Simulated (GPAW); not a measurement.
MgS (Niningerite):

```xyz
2
Lattice="0.0000 2.6016 2.6016 2.6016 0.0000 2.6016 2.6016 2.6016 0.0000" Properties=species:S:1:pos:R:3 pbc="T T T"
S     2.6016    2.6016    2.6016
Mg    0.0000    0.0000    0.0000
```

- Program: GPAW 26.7.0
- Task: relaxation of cell and atoms
- Functional: PBEsol
- Dispersion: D3(BJ)+ATM
- Potentials or basis: PAW data sets generated in the run's folder for this functional
- Cutoff: 800 eV
- Basis: pw
- k mesh: 9 × 9 × 9
- Occupations: fermi-dirac, width 0.05 eV
- Spin: no spin polarisation

At the start: pressure -3.3 GPa; volume 17.61 Å³/atom.

Problem. How do energy, volume and symmetry change on relaxing?

Solution. Over 3 steps the energy falls by 7.8 meV/atom and the volume is 16.84 Å³/atom (-4.4 %); space group Fm-3m (No. 225, to 0.05 Å).

Step by step:
```csv
step,energy change (eV),largest force (eV/Å),pressure (GPa),volume (Å³)
1,0.0000,0.0000,-3.32,35.22
2,-0.0052,0.0000,-2.76,34.94
3,-0.0156,0.0000,0.14,33.68
```

Final structure:
```xyz
2
Lattice="0.0000 2.5631 2.5631 2.5631 0.0000 2.5631 2.5631 2.5631 0.0000" Properties=species:S:1:pos:R:3 pbc="T T T"
S     2.5631    2.5631    2.5631
Mg    0.0000    0.0000    0.0000
```

Caveat: the real-space grid changes only in steps as the cell moves.

Time and hardware: the GPAW run behind this (2 atoms in its input) took 54 s on one thread of Arm Neoverse V1. The host was shared, so the time is rough.
